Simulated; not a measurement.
This run on MgSc needs a look.

File input.yaml:

```yaml
crystal:
  lattice:
    - [3.59645124, 0.0, 0.0]
    - [0.0, 3.59645124, 0.0]
    - [0.0, 0.0, 3.59645124]
  atoms:
    - { symbol: Sc, position: [0.5, 0.5, 0.5] }
    - { symbol: Mg, position: [0.0, 0.0, 0.0] }
hamiltonian:
  xc: lda
  pseudopotentials: { kind: paw }
kpoints:
  mp_grid: { grid: [4, 4, 4] }
  band_path:
    path:
      - [[0.0, 0.0, 0.0], [0.0, 0.5, 0.0], [0.5, 0.5, 0.0], [0.0, 0.0, 0.0], [0.5, 0.5, 0.5], [0.0, 0.5, 0.0]]
      - [[0.5, 0.5, 0.0], [0.5, 0.5, 0.5]]
    npoints: 14
scf:
  occupations: { method: fermi_dirac, width: 0.05 }
  n_extra_bands: 6
  max_iter: 80
output:
  forces: true
  stress: true
  eigenvalues: true
  fatbands: false
total_charge: 10
```

Potentials or basis: built-in PAW.

Launch:

```console
$ dft run input.yaml --threads 2 --pin off --max-ram 5632MiB --backend cpu --events-out ev --progress --plain --runs-dir out
```

Output:

```text
Warning: RAYON_NUM_THREADS=2 ignored (pool sized by the plan → 2); use --threads N
[... 1 line left out ...]
Engine: dft, aarch64-unknown-linux-gnu
Pseudopotentials: kind: paw
Pseudopotential: Sc, paw, valence charge 11, recommended cutoff 420 eV (normal), Sc.paw
Pseudopotential: Mg, paw, valence charge 10, recommended cutoff 420 eV (normal), Mg.paw
Functional definition: SPW92
  exchange = slater_x
  correlation = pw_c
Crystal: 2 atoms, lattice volume = 46.518 Å³
Basis set: ecut = 420 eV, 925 PW (Γ)
Bands: 12, of which v1, the nominal top of the filled ones, is band 6 counted from 1 (5 counted from 0)
Symmetry: 48 space group operations
Space group: Pm-3m (ITA 221), of the structure as read, at distance tolerance 3.6e-5 Å
k-points: 10 of 64
Non-local potential: Sc, projectors of the file, l = 0: 3, l = 1: 2, l = 2: 3, l = 3: 1
Non-local potential: Mg, projectors of the file, l = 0: 3, l = 1: 2, l = 2: 1
PAW form: soft (Blöchl's): semilocal exchange-correlation on the pseudo side does not see the compensation charge
PAW frozen core: Sc, regenerated for the run's functional, and the local potential with it (the file was generated under x = pbe(κ = 0.804, μ = 0.2195149727645171), c = pbe(β = 0.06672455060314922))
PAW frozen core: Mg, regenerated for the run's functional, and the local potential with it (the file was generated under x = pbe(κ = 0.804, μ = 0.2195149727645171), c = pbe(β = 0.06672455060314922))
PAW one-centre angular grid: Sc, 590 points (default); XC on 64 Gauss nodes
PAW one-centre angular grid: Mg, 110 points (default); XC on 64 Gauss nodes
[... 62 lines left out ...]
--- Per-component energies (eV) ---
  E_band       = -675.955319
  E_kinetic    = 171.450282
  E_local      = -1896.778604  (includes V_loc(G=0)·N_el)
  E_nonlocal   = 143.479664
  E_hartree    = 532.863910
  E_xc         = -50.365870
  E_vxc        = -59.633499  (∫ρ·V_xc dr)
  E_paw        = -1127.357181  (= ΣΔE_a)
  E_vpaw       = -100.206048  (= ΣTr[D̂ρ^β])
  E_aug_tail   = 0.000007  (compensation charges beyond the density's cutoff)
  E_ewald      = -1608.483340
  E_core_change = 0.455402  (= ΣΔE_core)
  E_smearing   = -0.369042  (= −TS)
  E_closure    = -0.000000  (closes the sum)
  E_deformation_potential = 141.555140  (in the stress; not in F)
  Σ components = -3835.104771   (vs F -3835.104771, Δ=0.00e0)
--- Forces (eV/Å), atoms counted from 1 ---
  atom   1  Sc     0.00000000    -0.00000000    -0.00000000
  atom   2  Mg    -0.00000000     0.00000000    -0.00000000
  max |Σ_I F_I| component: 9.04e-30 eV/Å
--- Stress (GPa, compression-positive) ---
      -10.406398       0.000000      -0.000000
        0.000000     -10.406398       0.000000
        0.000000       0.000000     -10.406398
  P = ⅓ Tr σ = -10.4064 GPa (-104.064 kbar)
[... 6 lines left out ...]
```

Question: Diagnose the run.

Answer: The calculation finished and met its thresholds. The input holds a flaw that was put in on purpose: a charge that the system can't hold (total_charge = 10). The program doesn't stop on it, so the numbers can't be trusted though the run ends normally.

Timing: the LDA band structure behind this (2 atoms in its input) needed 1.7 s (wall time) on 2 threads of Arm Neoverse V1, with a peak memory of 0.27 GiB. The host was shared with other jobs. The program was a development build.
